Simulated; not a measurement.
# Pt: the effect of functional

The system is Pt.

```xyz
2
Lattice="2.7043 0.0000 0.0000 -1.3522 2.3420 0.0000 0.0000 0.0000 4.6943" Properties=species:S:1:pos:R:3 pbc="T T T"
Pt    0.0000    1.5613    1.1736
Pt    1.3522    0.7807    3.5207
```

This isn't the form of Pt at room conditions, which is fcc.

The cell isn't the ideal one: volume scaled by 0.94.

Alike in all runs:

| Property | Result |
| --- | --- |
| Program | unnamed code |
| Task | single point |
| Potentials or basis | all-electron LAPW, scalar-relativistic |
| Cutoff | 287 eV (chosen from the basis error) |
| Basis error allowed | 0.001 eV/atom |
| k mesh | 11 × 11 × 6 |
| Occupations | fermi-dirac, width 0.05 eV |
| Spin | no spin polarisation |

Question: One run gave: pressure 0.2 GPa. Which functional did it use?
A. PBEsol
B. r2SCAN
C. LDA

Answer: C.

```tsv
functional	pressure (GPa)
LDA	0.2
PBEsol	5.7
r2SCAN	10.9
```

Wall time of the runs with 2 atoms in the input: LDA single point, 40 s; PBEsol single point, 45 s; r2SCAN single point, 47 s. They ran on one thread of Intel Xeon at 2.7 GHz. This isn't a like-for-like benchmark. The hosts were shared, so the times are rough. The program was a development build.
